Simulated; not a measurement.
# CdO (Monteponite): convergence with k mesh

Crystal: CdO (Monteponite).

```
Cd O
1.0
     0.00000    2.34950    2.34950
     2.34950    0.00000    2.34950
     2.34950    2.34950    0.00000
Cd O
1 1
Direct
  0.00446 0.99046 0.99858
  0.49245 0.49773 0.50237
```

The cell isn't the ideal one: atoms moved at random, drawn with an rms of 0.05 Å.

| Property | Result |
| --- | --- |
| Program | unnamed code |
| Task | convergence study |
| Functional | PBE |
| Potentials or basis | SPMS NC |
| Cutoff | 1034 eV (not typed: the program's choice for these potentials) |
| k mesh | 3 × 3 × 3 |
| Occupations | cold, width 0.05 eV |
| Spin | no spin polarisation |

These are the settings of the first run; the series varies k mesh, with any setting tied to it.

Hardware: 2 threads of Arm Neoverse V1, on a shared host.

**Question.** The values tried are 3 × 3 × 3, 4 × 4 × 4, 5 × 5 × 5, 6 × 6 × 6, 7 × 7 × 7, 9 × 9 × 9, 11 × 11 × 11, 13 × 13 × 13, 16 × 16 × 16, loosest first. From which on does the energy stay within 1 meV/atom of the tightest run that finished?

**Answer.** From 6 × 6 × 6 on.

```csv
k mesh,"energy less the tightest run, at zero smearing (meV/atom)",pressure (GPa),largest force (eV/Å),SCF cycles,CPU time (s),peak memory (GiB)
3 × 3 × 3,69.29,7.48,0.128,9,2.6,0.27
4 × 4 × 4,11.59,6.33,0.126,8,5.6,0.31
5 × 5 × 5,3.44,6.16,0.125,7,10,0.35
6 × 6 × 6,0.00,6.05,0.125,7,17,0.39
7 × 7 × 7,0.08,6.04,0.125,7,27,0.45
9 × 9 × 9,-0.13,6.01,0.124,7,56,0.64
11 × 11 × 11,-0.08,6.00,0.124,7,100,0.93
13 × 13 × 13,-0.03,5.99,0.124,7,160,1.4
16 × 16 × 16,0.00,5.99,0.124,8,340,2.3
```

Against the tightest run, the pressure stays within 0.1 GPa from 6 × 6 × 6 on; the largest force stays within 0.005 eV/Å from 3 × 3 × 3 on. Meshes of other sizes hit other points, so gaps and Fermi surfaces needn't settle smoothly. The tightest run that finished is the yardstick and may itself not be fully converged.
